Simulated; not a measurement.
A surface is cut from this relaxed crystal of PtS$_{2}$:

Space group P-3m1 (No. 164). a = 3.571 Å, b = 3.571 Å, c = 4.768 Å, α = 90.00°, β = 90.00°, γ = 120.00°
```tsv
atom	site	symmetry	x	y	z
Pt	1a	-3m.	0.0000	0.0000	0.0000
S	2d	3m.	0.3333	0.6667	0.2509
```

Miller indices refer to the conventional cell of P-3m1 (No. 164), a = 3.571 Å, b = 3.571 Å, c = 4.768 Å, α = 90.00°, β = 90.00°, γ = 120.00°. The bulk's gap is 0.13 eV.

Consider the (100) slab of 10 planes, 9.3 Å thick with 15 Å of vacuum as cut; outer planes Pt (top) and Pt (bottom), all atoms relaxed.

The calculation used an electronic-structure code, DFT PBEsol, scalar-relativistic, plane waves, PAW. Cutoff 420 eV; k points 10×7×1 on the computed 10-atom cell (Γ-centred); Gaussian smearing, width 0.05 eV; no spin polarisation. The cell repeats along c with a dipole correction in the vacuum.

The slab isn't stoichiometric (Pt2S3), so its surface energy depends on the chemical potentials; it is given with the excess atoms taken from the element's standard state, a limit at which the compound may itself be unstable, so the figure can be too low. The slab's middle planes relax by over 3 % too, so it holds no bulk-like region.

Q: Estimate the surface energy with the excess atoms taken from the elements.

A: 1.88 J/m².

Q: Predict the gap of the slab on the mesh.

A: None (metal or semimetal).

Q: Estimate the work function.

A: 4.84 eV.

Q: The top two planes lie 1.031 Å apart in the bulk. How does relaxation change this?

A: The spacing becomes 0.579 Å (-43.9 %).

Spin-orbit coupling is left out, which matters for the bands of heavy elements. Each cell of PtS2 holds layers, and where no dispersion correction was added their binding is poorly described. Gaps are read on the k points sampled, so a band crossing between them can be missed.

Timing: 6 of the runs behind this took 1.6 s to 9 min of wall time each (median 23 s), on 1 to 8 threads of Intel Xeon 6975P-C (Granite Rapids) or Intel Xeon Platinum 8488C (Sapphire Rapids), where recorded. Among them: PBEsol cell relaxation (3 atoms), 33 s on one thread; PBEsol single point (2 runs, 3 to 10 atoms), 12 to 68 s each on one thread; PBEsol relaxation (10 atoms), 9 min on one thread. This isn't a like-for-like benchmark. Some hosts were shared, so the times are rough. The program was a development build.
